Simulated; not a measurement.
# HgF: a single-point run

Wanted: a converged single-point run for HgF, and a check of what comes out. The structure is shown as the input types it.

Computed with an electronic-structure code (density functional or hybrid calculation with the settings of its input, plane waves (as first typed), unless a step's input says otherwise).

2 further runs of the same task are left out: 2 that didn't finish.

## Step 1: Starting point

Symmetry: I4/mmm, No. 139, tetragonal system. Conventional cell: a = 3.593 Å, b = 3.593 Å, c = 11.015 Å, α = 90.00°, β = 90.00°, γ = 90.00°. Hg (site symmetry 4mm) is surrounded by 1 F at 2.16 Å. F (site symmetry 4mm) is surrounded by 1 Hg at 2.16 Å.

Coordinates:

```
Hg F
1.0
    -1.79633    1.79633    5.50737
     1.79633   -1.79633    5.50737
     1.79633    1.79633   -5.50737
Hg F
2 2
Cartesian
  0.0000 0.0000 1.2649
  0.0000 0.0000 9.7499
  0.0000 0.0000 3.4207
  0.0000 0.0000 7.5940
```

## Step 2: The calculation

The input, input.yaml:

```yaml
crystal:
  lattice:
    - [-1.7963348601, 1.7963348601, 5.5073681076]
    - [1.7963348601, -1.7963348601, 5.5073681076]
    - [1.7963348601, 1.7963348601, -5.5073681076]
  atoms:
    - { symbol: Hg, position: [0.1148333716, 0.1148333716, 0.0] }
    - { symbol: Hg, position: [0.8851666284, 0.8851666284, 0.0] }
    - { symbol: F, position: [0.3105602988, 0.3105602988, 0.0] }
    - { symbol: F, position: [0.6894397012, 0.6894397012, 0.0] }
kpoints:
  mp_grid: { grid: [8, 8, 8] }
hamiltonian:
  xc: pbesol
scf:
  occupations: { method: fixed }
  n_extra_bands: 5
  max_iter: 72
output:
  forces: true
  stress: true
  eigenvalues: true
basis:
  ecutwfc: 160
```

Command:

```bash
> dft run input.yaml --threads 4 --pin off --max-ram 3686MiB --backend cpu --events-out ev --progress --plain --runs-dir out
```

**Question.** How will this run end, and is anything wrong with its input?

The program finished normally, with warnings (cutoff below recommended). It gives a largest force of 3.7 eV/Å, which is large; a structure far from rest gives such values too, whatever the setting.

In the input, basis.ecutwfc is 160. With so few plane waves the basis is incomplete by a wide margin. The potentials' recommended cutoff is 420 eV.

To check: delete basis.ecutwfc (the default then holds).

Of two timed runs behind this (inputs of 4 atoms), the shorter took 0.85 s of wall time and the longer 1.8 s, on 4 threads (processor not recorded). For example: PBEsol single point, 1.8 s. The program was a development build.
